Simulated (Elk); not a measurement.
An Elk run on NdAl with settings drawn from a wide range, so not all are converged; totals and levels move with the basis, and no second program has checked them. All numbers below come from Elk 11.2.3 with local patches, DFT, Wu-Cohen GGA, all-electron APW+lo, Dirac cores, scalar-relativistic bands. Elk's input is in atomic units.

Command: `OMP_NUM_THREADS=1 elk` The run took 0.03 s on 1 thread of Arm Neoverse N1 (shared host), peak memory 0.04 GiB.

```
tasks
  0
  110
  115
  15
  10

xctype
  26

rgkmax
  6.5

gmaxvr
  10

lmaxapw
  9

lmaxo
  5

lmaxi
  3

nrmtscf
  2

nempty
  6

epspot
  1e-07

epsengy
  1e-05

maxscl
  60

swidth
  0.008

stype
  3

lradstp
  4

mixtype
  3

hmaxvr
  4

reducebf
  0.5

spinpol
  .true.

tforce
  .false.

sppath
  './'

avec
  7.13451072246 0.00000000000 0.00000000000
  0.00000000000 7.13451072246 0.00000000000
  0.00000000000 0.00000000000 7.13451072246

atoms
  2
  'Nd.in'
  1
  0.000000000000 0.000000000000 0.000000000000   0.000 0.000 -0.500
  'Al.in'
  1
  0.500000000000 0.500000000000 0.500000000000   0.000 0.000 0.000

ngridk
  6 6 6

wplot
  120 100 1
  -0.55 0.3
```

Muffin-tin radii in the species files: Al 2.20, Nd 2.80 bohr.

The cell is the one relaxed in the Materials Project (mp-12793), not relaxed further here; entries there can be hypothetical. The listed cell was then made from it by scaling, straining or moving an atom.

Question: What does the run give?

Answer: It refused before any iteration.
```
Error(init0): requested spin-polarised run with spin-unpolarised
 exchange-correlation functional
```
